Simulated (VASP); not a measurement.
# InAs: single point with PBE

InAs:

```
In As
1.0
     4.31140    0.00000    0.00000
    -2.15570    3.73378    0.00000
     0.00000    0.00000    7.08879
In As
2 2
Direct
  0.33333 0.66667 0.00059
  0.66667 0.33333 0.50059
  0.33333 0.66667 0.37491
  0.66667 0.33333 0.87491
```

Measurements of this composition are mostly on another form, of space group No. 216.

```yaml
Program: VASP 6.6.1
Task: single point
Functional: PBE
Potentials_or_basis: VASP PAW PBE potentials, release 64 (In_d, As)
Cutoff: 520 eV
k_mesh: 7 × 7 × 4
Occupations: gaussian, width 0.023 eV
Spin: no spin polarisation
Further_INCAR_settings: ALGO = Fast; EDIFF = 1e-06
```

```
Pressure               : 2.0 GPa
Largest force          : 0.010 eV/Å
Band gap on the k mesh : none (metal or under the smearing width)
```

Forces in eV/Å, atoms in the order of the input:
```
In   0.000  0.000  0.010
In   0.000  0.000  0.010
As   0.000  0.000 -0.010
As   0.000  0.000 -0.010
```

Levels at points of the mesh, in eV from the Fermi level:
```csv
k point,band 15,band 16,band 17,band 18,band 19,band 20,band 21,band 22
"(0.00, 0.00, 0.00)",-1.01,-0.35,-0.09,0.00,0.00,0.67,3.74,3.74
"(0.00, 0.00, 0.50)",-0.56,-0.56,-0.56,-0.56,1.21,1.21,4.37,4.38
```

Wall time 68 s on 1 thread of Intel(R) Xeon(R) Platinum 8259CL CPU @ 2.50GHz (Skylake/Cascade Lake), with other jobs on the host, peak memory 0.25 GiB.

Caveat: this crystal is a semiconductor, whose small gap the functional closes, so the metal is an error of the method.
